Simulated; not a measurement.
**A run on La5Al2Ru3**

```yaml
crystal:
  lattice:
    - [-4.987329, 4.987329, 4.987329]
    - [4.987329, -4.987329, 4.987329]
    - [4.987329, 4.987329, -4.987329]
  atoms:
    - { symbol: La, position: [0.25, 0.6899025, 0.4399025] }
    - { symbol: La, position: [0.75, 0.8100975, 0.0600975] }
    - { symbol: La, position: [0.4399025, 0.25, 0.6899025] }
    - { symbol: La, position: [0.6899025, 0.4399025, 0.25] }
    - { symbol: La, position: [0.0600975, 0.75, 0.8100975] }
    - { symbol: La, position: [0.8100975, 0.0600975, 0.75] }
    - { symbol: La, position: [0.211144, 0.211144, 0.211144] }
    - { symbol: La, position: [0.5, 0.0, 0.288856] }
    - { symbol: La, position: [0.288856, 0.5, 0.0] }
    - { symbol: La, position: [0.0, 0.288856, 0.5] }
    - { symbol: Al, position: [0.5, 0.0, 0.91332767] }
    - { symbol: Al, position: [0.58667233, 0.58667233, 0.58667233] }
    - { symbol: Al, position: [0.91332767, 0.5, 0.0] }
    - { symbol: Al, position: [0.0, 0.91332767, 0.5] }
    - { symbol: Ru, position: [0.25, 0.1172095, 0.8672095] }
    - { symbol: Ru, position: [0.75, 0.3827905, 0.6327905] }
    - { symbol: Ru, position: [0.8672095, 0.25, 0.1172095] }
    - { symbol: Ru, position: [0.1172095, 0.8672095, 0.25] }
    - { symbol: Ru, position: [0.6327905, 0.75, 0.3827905] }
    - { symbol: Ru, position: [0.3827905, 0.6327905, 0.75] }
kpoints:
  mp_grid: { grid: [5, 5, 5] }
scf:
  occupations: { method: fermi_dirac, width: 0.05 }
  max_iter: 60
hamiltonian:
  xc: pbe
  pseudopotentials: { kind: paw }
output:
  forces: true
  stress: true
  populations: true
  efg:
    quadrupole_moments_barn: { La: 0.206, Al: 0.1466, Ru: 0.079 }
    contact_densities: true
accuracy: [1, 2]
```

```sh
dft run input.yaml --threads 1 --pin off --max-ram 2560MiB --backend cpu --events-out ev --progress --plain --runs-dir out
```

Q: What happens when this input is run?

A: The input was rejected before any iteration. The input holds a value of the wrong type. The program says:

```
Error: YAML parse error: error: line 42 column 11: expected string scalar
  --> <input>:42:11
   |
40 |     quadrupole_moments_barn: { La: 0.206, Al: 0.1466, Ru: 0.079 }
41 |     contact_densities: true
42 | accuracy: [1, 2]
   |           ^ expected string scalar
```

Against a sound input the change was `accuracy`: not typed → [1, 2]; `scf.max_iter`: not typed → 60.

With the sound settings the run converges and gives V_zz (10²¹ V/m²) La1 10.73 (η 0.73), La7 -2.89 (η 0.00), Al 2.76 (η 0.00), Ru -13.52 (η 0.74); a site carries the number of its first atom in the input. With no gap above 0.1 eV, as in a metal, the gradients can converge slowly in k. Without spin–orbit coupling (the program notes it for La and Ru) the gradients can shift by some per cent, and by up to a factor of two, as the program warns. With these PAW files V_zz is typically within 2 to 3 % of all-electron values, but misses above 10 % occur on Ru.
